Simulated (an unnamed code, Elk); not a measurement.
# Bands of LaMg3

```
La Mg
1.0
     0.00000    3.74650    3.74650
     3.74650    0.00000    3.74650
     3.74650    3.74650    0.00000
La Mg
1 3
Direct
  0.00000 0.00000 0.00000
  0.50000 0.50000 0.50000
  0.25000 0.25000 0.25000
  0.75000 0.75000 0.75000
```

Atom numbers follow the list: La1, Mg2, Mg3, Mg4.

The cell is COD entry 1522791, as deposited and not checked against the literature; nothing was relaxed. It is an old determination, and later ones may differ.

No spin–orbit coupling, which matters for the heavy atoms here.

All numbers below come from DFT, PBE, all-electron APW+lo, Dirac cores, scalar-relativistic bands in Elk 11.2.3 with local patches.

Numerical set-up: a Γ-centred 7×7×7 k mesh, Fermi–Dirac smearing of 0.0816 eV, R·Kmax = 8 on the mean sphere radius, lmax = 10, no spin polarisation; local orbitals for empty d or f shells were added to the species files; the unnamed code's LAPW agrees with Elk's plain run of this crystal in finding no gap (where the two part, Elk's levels and gaps are left out).

Points in fractions of the reciprocal vectors of this cell: Γ (0, 0, 0), X (0.5, 0, 0.5), U (0.625, 0.25, 0.625), K (0.375, 0.375, 0.75), L (0.5, 0.5, 0.5), W (0.5, 0.25, 0.75). The path joins them by straight lines in the order Γ–X–U–K–Γ–L–W–X; legs that retrace an earlier one aren't tabulated. Energies are in eV from the Fermi level.

Question: Metal or insulator at this level of theory?

Answer: No gap opens: metallic or semimetallic.

Question: Tabulate bands 17 to 23, counted from the lowest band of the run, along the path.

Answer: 
| k (1/Å) | point | band 17 | band 18 | band 19 | band 20 | band 21 | band 22 | band 23 |
| --- | --- | --- | --- | --- | --- | --- | --- | --- |
| 0.00 | Γ | -5.79 | -0.86 | -0.86 | -0.86 | 0.74 | 0.74 | 0.81 |
| 0.08 |  | -5.76 | -0.93 | -0.86 | -0.86 | 0.51 | 0.75 | 0.87 |
| 0.16 |  | -5.67 | -1.10 | -0.85 | -0.85 | 0.11 | 0.80 | 1.01 |
| 0.24 |  | -5.52 | -1.32 | -0.83 | -0.83 | -0.33 | 0.86 | 1.17 |
| 0.32 |  | -5.32 | -1.55 | -0.79 | -0.79 | -0.77 | 0.96 | 1.31 |
| 0.40 |  | -5.07 | -1.76 | -1.19 | -0.74 | -0.74 | 1.06 | 1.42 |
| 0.48 |  | -4.78 | -1.95 | -1.57 | -0.66 | -0.66 | 1.18 | 1.49 |
| 0.56 |  | -4.45 | -2.10 | -1.92 | -0.57 | -0.57 | 1.30 | 1.54 |
| 0.64 |  | -4.12 | -2.23 | -2.22 | -0.47 | -0.47 | 1.36 | 1.41 |
| 0.72 |  | -3.80 | -2.51 | -2.31 | -0.38 | -0.38 | 1.04 | 1.49 |
| 0.80 |  | -3.57 | -2.72 | -2.35 | -0.33 | -0.33 | 0.87 | 1.53 |
| 0.84 | X | -3.53 | -2.75 | -2.35 | -0.32 | -0.32 | 0.85 | 1.53 |
| 0.88 |  | -3.52 | -2.75 | -2.36 | -0.35 | -0.33 | 0.88 | 1.51 |
| 0.95 |  | -3.48 | -2.75 | -2.39 | -0.51 | -0.37 | 1.12 | 1.40 |
| 1.02 |  | -3.39 | -2.73 | -2.50 | -0.65 | -0.44 | 1.25 | 1.42 |
| 1.10 |  | -3.28 | -2.70 | -2.67 | -0.67 | -0.52 | 1.06 | 1.59 |
| 1.14 | U | -3.24 | -2.77 | -2.68 | -0.62 | -0.56 | 0.96 | 1.59 |
| 1.17 |  | -3.23 | -2.81 | -2.65 | -0.76 | -0.41 | 0.92 | 1.58 |
| 1.25 |  | -3.24 | -2.88 | -2.53 | -1.06 | -0.07 | 0.84 | 1.57 |
| 1.33 |  | -3.25 | -2.93 | -2.41 | -1.28 | 0.21 | 0.74 | 1.54 |
| 1.41 |  | -3.25 | -2.94 | -2.38 | -1.33 | 0.30 | 0.69 | 1.52 |
| 1.49 |  | -3.24 | -2.91 | -2.47 | -1.18 | 0.08 | 0.79 | 1.56 |
| 1.57 |  | -3.24 | -2.85 | -2.60 | -0.91 | -0.24 | 0.89 | 1.58 |
| 1.65 | K | -3.24 | -2.77 | -2.68 | -0.62 | -0.56 | 0.96 | 1.59 |
| 1.73 |  | -3.34 | -2.80 | -2.63 | -0.63 | -0.41 | 0.72 | 1.56 |
| 1.81 |  | -3.67 | -2.60 | -2.55 | -0.66 | -0.07 | 0.47 | 1.52 |
| 1.89 |  | -4.04 | -2.44 | -2.33 | -0.66 | 0.22 | 0.35 | 1.46 |
| 1.97 |  | -4.41 | -2.29 | -2.03 | -0.62 | -0.01 | 0.76 | 1.35 |
| 2.05 |  | -4.75 | -2.12 | -1.71 | -0.53 | -0.23 | 0.87 | 1.32 |
| 2.13 |  | -5.05 | -1.91 | -1.40 | -0.42 | -0.39 | 0.68 | 1.25 |
| 2.21 |  | -5.31 | -1.67 | -1.13 | -0.57 | -0.20 | 0.52 | 1.17 |
| 2.30 |  | -5.52 | -1.41 | -0.95 | -0.70 | 0.03 | 0.48 | 1.08 |
| 2.38 |  | -5.67 | -1.15 | -0.88 | -0.79 | 0.30 | 0.56 | 0.98 |
| 2.46 |  | -5.76 | -0.95 | -0.86 | -0.85 | 0.57 | 0.68 | 0.87 |
| 2.54 | Γ | -5.79 | -0.86 | -0.86 | -0.86 | 0.74 | 0.74 | 0.81 |
| 2.61 |  | -5.76 | -0.94 | -0.85 | -0.85 | 0.63 | 0.63 | 0.86 |
| 2.69 |  | -5.68 | -1.15 | -0.82 | -0.82 | 0.46 | 0.46 | 0.92 |
| 2.77 |  | -5.54 | -1.43 | -0.79 | -0.79 | 0.32 | 0.32 | 0.85 |
| 2.84 |  | -5.36 | -1.74 | -0.78 | -0.78 | 0.27 | 0.27 | 0.74 |
| 2.92 |  | -5.13 | -2.07 | -0.81 | -0.81 | 0.32 | 0.32 | 0.64 |
| 3.00 |  | -4.86 | -2.42 | -0.87 | -0.87 | 0.46 | 0.46 | 0.57 |
| 3.07 |  | -4.55 | -2.77 | -0.93 | -0.93 | 0.55 | 0.68 | 0.68 |
| 3.15 |  | -4.23 | -3.12 | -0.98 | -0.98 | 0.57 | 0.92 | 0.92 |
| 3.23 |  | -3.91 | -3.46 | -1.01 | -1.01 | 0.60 | 1.15 | 1.15 |
| 3.26 | L | -3.82 | -3.55 | -1.01 | -1.01 | 0.61 | 1.19 | 1.19 |
| 3.30 |  | -3.81 | -3.54 | -1.04 | -1.01 | 0.64 | 1.10 | 1.18 |
| 3.38 |  | -3.75 | -3.53 | -1.23 | -0.97 | 0.78 | 0.81 | 1.10 |
| 3.46 |  | -3.63 | -3.49 | -1.52 | -0.92 | 0.45 | 0.90 | 1.14 |
| 3.54 |  | -3.45 | -3.43 | -1.82 | -0.92 | 0.20 | 0.83 | 1.33 |
| 3.62 |  | -3.35 | -3.23 | -2.10 | -1.04 | 0.15 | 0.75 | 1.47 |
| 3.70 |  | -3.26 | -2.98 | -2.35 | -1.30 | 0.29 | 0.69 | 1.51 |
| 3.78 |  | -3.16 | -2.74 | -2.54 | -1.57 | 0.51 | 0.66 | 1.51 |
| 3.86 | W | -3.11 | -2.62 | -2.62 | -1.70 | 0.64 | 0.64 | 1.45 |
| 3.93 |  | -3.16 | -2.67 | -2.57 | -1.60 | 0.39 | 0.88 | 1.43 |
| 4.01 |  | -3.27 | -2.70 | -2.50 | -1.35 | 0.15 | 1.10 | 1.39 |
| 4.09 |  | -3.39 | -2.73 | -2.44 | -1.01 | -0.06 | 1.27 | 1.29 |
| 4.16 |  | -3.47 | -2.75 | -2.39 | -0.65 | -0.22 | 1.10 | 1.41 |
| 4.24 |  | -3.52 | -2.75 | -2.36 | -0.37 | -0.31 | 0.89 | 1.51 |
| 4.28 | X | -3.53 | -2.75 | -2.35 | -0.32 | -0.32 | 0.85 | 1.53 |

Wall-clock times with 4 atoms in the input: unnamed code, 43 s on one thread (processor not recorded). Some hosts were shared, so the times are rough. The unnamed code was a development build.
